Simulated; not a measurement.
Input and command of a plane-wave DFT calculation:

```yaml
crystal:
  lattice:
    - [1.5816962839, -5.5984783355, 0.0]
    - [1.5816962839, 5.5984783355, 0.0]
    - [0.0, 0.0, 4.99442287]
  atoms:
    - { symbol: Mo, position: [0.90647496, 0.09352504, 0.49906604] }
    - { symbol: Mo, position: [0.09352504, 0.90647496, 0.99906604] }
    - { symbol: P, position: [0.5691203, 0.4308797, 0.38022744] }
    - { symbol: P, position: [0.4308797, 0.5691203, 0.88022744] }
    - { symbol: P, position: [0.29964667, 0.70035333, 0.19570753] }
    - { symbol: P, position: [0.70035333, 0.29964667, 0.69570753] }
basis:
  ecutwfc: 460
kpoints:
  mp_grid: { grid: [12, 12, 8] }
hamiltonian:
  xc: pbe
scf:
  occupations: { method: gaussian, width: 0.1 }
output:
  forces: true
  stress: true
  eigenvalues: true
```

```bash
dft run input.yaml --threads 1 --pin off --max-ram 2560MiB --backend cpu --events-out ev --progress --plain --runs-dir out
```

Processor: Intel(R) Xeon(R) Processor @ 2.70GHz, 1 thread, on a host shared with other jobs.

Task: How long does it run, and how much memory does it take?

Result: About 43 s on 1 thread of Intel(R) Xeon(R) Processor @ 2.70GHz, on a shared host, peak memory 0.75 GiB. It solves 30 bands at 215 k points (the mesh reduced by the symmetry that the task leaves, which can be less than the crystal's) with about 2003 plane waves, in 6 SCF iterations.
